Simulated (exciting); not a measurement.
# Si (I4/mmm) in exciting: band structure with LDA

Aim: the band structure of Si with LDA.

Program: exciting sodium. These are calculated values, not measurements. Logs are shortened: lines on timing, memory, paths and dates and some standing lists are left out, and cuts for length are marked.

## 1. The undisturbed crystal

The structure is tetragonal, space group I4/mmm (No. 139). The conventional cell has a = 3.254 Å, b = 3.254 Å, c = 2.641 Å, α = 90.00°, β = 90.00°, γ = 90.00°. Around Si (site symmetry 4/mmm) lie 10 Si at 2.64 to 2.65 Å.

This isn't the form of Si at room conditions, which is diamond.

## 2. Band structure, LDA, collinear spin, ferromagnetic start (volume scaled by 0.92)

input.xml reads:

```xml
<input>
  <title>Si</title>
  <structure speciespath="./" tshift="false" cartesian="true">
    <crystal scale="1.88972612463">
      <basevect>-1.582319282100 1.582319282100 1.284138059000</basevect>
      <basevect>1.582319282100 -1.582319282100 1.284138059000</basevect>
      <basevect>1.582319282100 1.582319282100 -1.284138059000</basevect>
    </crystal>
    <species speciesfile="Si.xml" rmt="2">
      <atom coord="0.000000000000 0.000000000000 0.000000000000" bfcmt="0 0 -8"/>
    </species>
  </structure>
  <groundstate do="fromscratch" ngridk="13 13 13" rgkmax="6.5" gmaxvr="14" lmaxapw="10" lmaxmat="10" lmaxvr="8" xctype="LDA_PW" stype="Methfessel-Paxton 2" swidth="0.00099958" nempty="16" ValenceRelativity="iora*" epsengy="1e-05" epspot="1e-05" maxscl="90" outputlevel="normal">
    <spin reducebf="0.5"/>
  </groundstate>
  <properties>
    <bandstructure>
      <plot1d>
        <path steps="80">
          <point coord="0 0 0" label="G"/>
          <point coord="0 0 0.5" label="X"/>
          <point coord="-0.5 0.5 0.5" label="M"/>
          <point coord="0 0 0" label="G"/>
          <point coord="0.4146551061 0.4146551061 -0.4146551061" label="Z"/>
          <point coord="0.25 0.25 0.25" label="P"/>
          <point coord="0 0.5 0" label="N"/>
          <point coord="-0.4146551061 0.5853448939 0.4146551061" label="Z1"/>
          <point coord="-0.5 0.5 0.5" label="M" breakafter="true"/>
          <point coord="0 0 0.5" label="X"/>
          <point coord="0.25 0.25 0.25" label="P"/>
        </path>
      </plot1d>
    </bandstructure>
    <dos nwdos="300" winddos="-0.6 0.5" inttype="tetra" ngrdos="100" nsmdos="1"/>
  </properties>
</input>
```

Potentials or basis: all-electron LAPW+lo, shipped species files, valence relativity iora*.

On the command line:

```bash
$ OMP_NUM_THREADS=1 exciting_smp
```

INFO.OUT:

```text
================================================================================
EXCITING SODIUM started
[... 10 lines left out ...]

 Lattice vectors (cartesian) :
     -2.9901500849      2.9901500849      2.4266692377
      2.9901500849     -2.9901500849      2.4266692377
      2.9901500849      2.9901500849     -2.4266692377

 Reciprocal lattice vectors (cartesian) :
      0.0000000000      1.0506471463      1.2946109856
      1.0506471463      0.0000000000      1.2946109856
      1.0506471463      1.0506471463     -0.0000000000

 Unit cell volume                           :      86.7873746441
 Brillouin zone volume                      :       2.8581370788

 Species :    1 (Si)
     parameters loaded from                 :    Si.xml
     name                                   :    silicon
     nuclear charge                         :     -14.00000000
     electronic charge                      :      14.00000000
     atomic mass                            :   51196.73454000
     muffin-tin radius                      :       2.00000000
     # of radial points in muffin-tin       :     300

     atomic positions (cartesian) :
       1 :   0.00000000  0.00000000  0.00000000

     magnetic fields (cartesian) :
       1 :   0.00000000  0.00000000 -8.00000000

 Total number of atoms per unit cell        :       1

 Spin treatment                             :    spin-polarised
 Global magnetic field (cartesian) :        0.00000000   0.00000000   0.00000000
 collinear magnetisation in z-direction

 Number of Bravais lattice symmetries       :      16
 Number of crystal symmetries               :      16

 k-point grid                               :      13   13   13
 Total number of k-points                   :     196
 k-point set is reduced with crystal symmetries

 R^MT_min * |G+k|_max (rgkmax)              :       6.50000000
 Species with R^MT_min                      :       1 (Si)
 Maximum |G+k| for APW functions            :       3.25000000
 Maximum |G| for potential and density      :      14.00000000

 G-vector grid sizes                        :      24    24    24
 Total number of G-vectors                  :    4031

 Maximum angular momentum used for
     APW functions                          :      10
     computing H and O matrix elements      :      10
     potential and density                  :       8
     inner part of muffin-tin               :       2

 Total nuclear charge                       :     -14.00000000
 Total electronic charge                    :      14.00000000
 Total core charge                          :      10.00000000
 Total valence charge                       :       4.00000000

 Number of empty states                     :      16
 Total number of valence states             :      38

 Maximum Hamiltonian size                   :      62
 Maximum number of plane-waves              :      58
 Total number of local-orbitals             :       4

 Exchange-correlation type                  :       3
     Perdew-Wang, Phys. Rev. B 45, 13244 (1992)

 Smearing scheme                            :    Methfessel-Paxton order 2, Phys. Rev. B 40, 3616 (1989)
 Smearing width                             :       0.00099958

 Using multisecant Broyden potential mixing
[... 16 lines left out ...]
+ SCF iteration number :    1                                                  +
++++++++++++++++++++++++++++++++++++++++++++++++++++++++++++++++++++++++++++++++
 Total energy                               :      -288.53009418
 _______________________________________________________________
 Fermi energy                               :         0.40781877
 Kinetic energy                             :       289.92380336
 Coulomb energy                             :      -558.56212901
 Exchange energy                            :       -18.81369032
 Correlation energy                         :        -1.07807820
 No external B-field energy in total energy

 DOS at Fermi energy (states/Ha/cell)       :        17.08390525

 Electron charges :
     core                                   :        10.00000000
     core leakage                           :         0.00392114
     valence                                :         4.00000000
     interstitial                           :         2.22465282
     charge in muffin-tin spheres :
                  atom     1    Si          :        11.77534718
     total charge in muffin-tins            :        11.77534718
     total charge                           :        14.00000000

 Moments :
     interstitial                           :         0.06220343
     moment in muffin-tin spheres :
                  atom     1    Si          :         0.10571901
     total moment in muffin-tins            :         0.10571901
     total moment                           :         0.16792243
[... 540 lines left out ...]
 Electron charges :
     core                                   :        10.00000000
     core leakage                           :         0.00379834
     valence                                :         4.00000000
     interstitial                           :         2.21192168
     charge in muffin-tin spheres :
                  atom     1    Si          :        11.78807832
     total charge in muffin-tins            :        11.78807832
     total charge                           :        14.00000000

 Moments :
     interstitial                           :         0.00002381
     moment in muffin-tin spheres :
                  atom     1    Si          :         0.00002012
     total moment in muffin-tins            :         0.00002012
     total moment                           :         0.00004393

 RMS change in effective potential (target) :  0.983079E-07  ( 0.100000E-04)
 Absolute change in total energy   (target) :  0.814541E-07  ( 0.100000E-04)
 Charge distance                   (target) :  0.562274E-08  ( 0.100000E-04)

++++++++++++++++++++++++++++++++++++++++++++++++++++++++++++++++++++++++++++++++
| Convergency criteria checked for the last 2 iterations                       +
| Convergence targets achieved. Performing final SCF iteration                 +
++++++++++++++++++++++++++++++++++++++++++++++++++++++++++++++++++++++++++++++++
 Total energy                               :      -289.02420045
 _______________________________________________________________
 Fermi energy                               :         0.39989793
 Kinetic energy                             :       289.62522084
 Coulomb energy                             :      -558.74446099
 Exchange energy                            :       -18.82643394
 Correlation energy                         :        -1.07852636
 No external B-field energy in total energy

 DOS at Fermi energy (states/Ha/cell)       :        34.06699235

 Electron charges :
     core                                   :        10.00000000
     core leakage                           :         0.00379834
     valence                                :         4.00000000
     interstitial                           :         2.21192167
     charge in muffin-tin spheres :
                  atom     1    Si          :        11.78807833
     total charge in muffin-tins            :        11.78807833
     total charge                           :        14.00000000

 Moments :
     interstitial                           :        -0.00000986
     moment in muffin-tin spheres :
                  atom     1    Si          :        -0.00000765
     total moment in muffin-tins            :        -0.00000765
     total moment                           :        -0.00001751

++++++++++++++++++++++++++++++++++++++++++++++++++++++++++++++++++++++++++++++++
[... 12 lines left out ...]
| EXCITING SODIUM stopped                                                      =
================================================================================
```

Run time: 2.6 min. Hardware: 1 thread of Intel Xeon Platinum 8259CL at 2.50GHz (Skylake/Cascade Lake), shared host; peak memory 0.11 GiB.

Results:

* Band gap on the k mesh: none (metal or under the smearing width)
* Net moment: 0.00 μB per cell
* All electrons inside the program's atomic spheres: Si 11.79 (radii Si 2.0 bohr)

Levels at the corners of the path, in eV from the Fermi level:
Spin up:
| point | band 1 | band 2 | band 3 | band 4 | band 5 |
| --- | --- | --- | --- | --- | --- |
| Γ | -15.49 | 9.84 | 10.92 | 10.92 | 13.51 |
| X | -8.82 | -7.93 | 9.77 | 11.80 | 12.30 |
| M | -2.55 | -2.55 | -1.22 | 0.89 | 4.48 |
| Γ | -15.49 | 9.84 | 10.92 | 10.92 | 13.51 |
| Z | -1.97 | -1.97 | -1.46 | 0.16 | 1.54 |
| P | -4.18 | -2.78 | -2.71 | -2.71 | 20.49 |
| N | -6.90 | -6.22 | 5.20 | 6.36 | 7.02 |
| Z1 | -1.97 | -1.97 | -1.46 | 0.16 | 1.54 |
| M | -2.55 | -2.55 | -1.22 | 0.89 | 4.48 |
| X | -8.82 | -7.93 | 9.77 | 11.80 | 12.30 |
| P | -4.18 | -2.78 | -2.71 | -2.71 | 20.49 |
Spin down:
| point | band 1 | band 2 | band 3 | band 4 | band 5 | band 6 |
| --- | --- | --- | --- | --- | --- | --- |
| Γ | -15.49 | 9.84 | 10.92 | 10.92 | 13.51 | 15.08 |
| X | -8.82 | -7.93 | 9.77 | 11.80 | 12.30 | 12.64 |
| M | -2.55 | -2.55 | -1.22 | 0.89 | 4.48 | 7.01 |
| Γ | -15.49 | 9.84 | 10.92 | 10.92 | 13.51 | 15.08 |
| Z | -1.97 | -1.97 | -1.46 | 0.16 | 1.54 | 13.06 |
| P | -4.18 | -2.78 | -2.71 | -2.71 | 20.49 | 20.66 |
| N | -6.90 | -6.22 | 5.20 | 6.36 | 7.02 | 9.96 |
| Z1 | -1.97 | -1.97 | -1.46 | 0.16 | 1.54 | 13.06 |
| M | -2.55 | -2.55 | -1.22 | 0.89 | 4.48 | 7.01 |
| X | -8.82 | -7.93 | 9.77 | 11.80 | 12.30 | 12.64 |
| P | -4.18 | -2.78 | -2.71 | -2.71 | 20.49 | 20.66 |

States per cell in windows of 1 eV (zero at the Fermi level; states under -8 eV left out):
```tsv
from (eV)	up	down
-8.0	0.14	0.14
-7.0	0.15	0.15
-6.0	0.15	0.15
-5.0	0.17	0.17
-4.0	0.18	0.18
-3.0	0.19	0.19
-2.0	0.19	0.19
-1.0	0.19	0.19
0.0	0.19	0.19
1.0	0.20	0.20
2.0	0.22	0.22
3.0	0.23	0.23
4.0	0.23	0.23
5.0	0.26	0.26
6.0	0.27	0.27
7.0	0.22	0.22
```
